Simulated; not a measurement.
**Deforming HgI**

```
Hg I
1.0
    -2.46000    2.46000    5.80500
     2.46000   -2.46000    5.80500
     2.46000    2.46000   -5.80500
Hg I
2 2
Direct
  0.11600 0.11600 0.00000
  0.88400 0.88400 0.00000
  0.34700 0.34700 0.00000
  0.65300 0.65300 0.00000
```

Atom numbers follow the list: Hg1, Hg2, I3, I4.

The conventional cell has a = 4.920 Å, b = 4.920 Å, c = 11.610 Å, α = 90.00°, β = 90.00°, γ = 90.00°. Hg (atom 1) has 1 I at 2.68 Å and 1 Hg at 2.69 Å as nearest neighbours. I (atom 3) is surrounded by 1 Hg at 2.68 Å.

The cell is COD entry 1011078, as deposited and not checked against the literature; nothing was relaxed. It is an old determination, and later ones may differ.

Spin–orbit coupling is left out, though it moves levels of the heavy atoms by tenths of an eV or more.

All numbers below come from DFT, LDA, all-electron LAPW, scalar-relativistic.

Numerical set-up: a Γ-centred 8×8×8 k mesh, Fermi–Dirac smearing of 0.02 eV, basis error target 0.5 meV/atom, no spin polarisation.

The unchanged cell is at -1.48 GPa.

x, y and z are the Cartesian axes of the cell as listed; fractional coordinates follow a strain, and an engineering shear is twice the off-diagonal strain component.

Task: With this change (equal xy, yz and zx engineering shear strains of -2 %), what becomes of the energy and stress and forces and gap?

Result: Energy change +1 meV/atom; stress change (xx, yy, zz, yz, xz, xy) 0.03, 0.03, 0.00, 0.19, 0.19, 0.23 GPa, compression positive; change of the force on I4 (-0.023, -0.023, 0.000) eV/Å; gap on the k mesh 1.50 → 1.48 eV.

Task: With this change (equal xy, yz and zx engineering shear strains of -1 %), what becomes of the energy and stress and forces and gap?

Result: Energy change under 1 meV/atom; stress change (xx, yy, zz, yz, xz, xy) 0.01, 0.01, 0.00, 0.09, 0.09, 0.11 GPa, compression positive; change of the force on I4 (-0.011, -0.011, 0.000) eV/Å; gap on the k mesh 1.50 → 1.49 eV.

Task: With this change (equal xy, yz and zx engineering shear strains of +1 %), what becomes of the energy and stress and forces and gap?

Result: Energy change under 1 meV/atom; stress change (xx, yy, zz, yz, xz, xy) 0.01, 0.01, 0.00, -0.08, -0.08, -0.10 GPa, compression positive; change of the force on I3 (-0.011, -0.011, 0.000) eV/Å; gap on the k mesh 1.50 → 1.49 eV.

Task: With this change (equal xy, yz and zx engineering shear strains of +2 %), what becomes of the energy and stress and forces and gap?

Result: Energy change +1 meV/atom; stress change (xx, yy, zz, yz, xz, xy) 0.03, 0.03, 0.00, -0.16, -0.16, -0.20 GPa, compression positive; change of the force on I3 (-0.021, -0.021, 0.000) eV/Å; gap on the k mesh 1.50 → 1.48 eV.

Cost: 5 timed runs behind this (inputs of 4 atoms) took 4.2 to 6.7 min of wall time each (median 4.4 min), on one thread of Arm Neoverse V1 or Intel Xeon 6975P-C (Granite Rapids). Launch command: `dft run input.yaml --threads 1 --pin off --max-ram 4096MiB --backend cpu --events-out ev --progress --plain --runs-dir out`. The hosts were shared, and the program was a development build.
